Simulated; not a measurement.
Take a crystal in which Nb has been replaced by Mo on all its sites, with the cell rescaled by a rough guess (in some cases also distorted within its space group) and nothing relaxed:

```yaml
crystal:
  lattice:
    - [0.00000, 2.09526, 2.09526]
    - [2.09526, 0.00000, 2.09526]
    - [2.09526, 2.09526, 0.00000]
  atoms:
    - { symbol: Mo, position: [0.00000, 0.00000, 0.00000] }
    - { symbol: C, position: [0.50000, 0.50000, 0.50000] }
```

Level of theory: DFT PBE, scalar-relativistic, plane waves, PAW.

Cutoff 420 eV; k points 18×18×18 on the computed 2-atom cell (Γ-centred); Gaussian smearing, width 0.10 eV; no spin polarisation.

**Question.** What pressure does the cell carry?

**Answer.** The pressure is 54.0 GPa (positive in compression), so the cell would expand.

**Question.** Is it a metal on this mesh?

**Answer.** Yes, a band crosses the Fermi level.

**Question.** What is its energy against the elements in their standard states?

**Answer.** +0.353 eV/atom at this unrelaxed geometry, with the elements in the same functional.

Run times: 3 timed runs behind this needed 2.5 to 8.2 s of wall time each, on one thread (processor not recorded). For example: PBE single point, 8.2 s. Launch command of the longest: `dft run input.yaml --threads 1 --pin off --max-ram 1331MiB --backend cpu --events-out ev --progress --plain --runs-dir out`. The program was a development build.
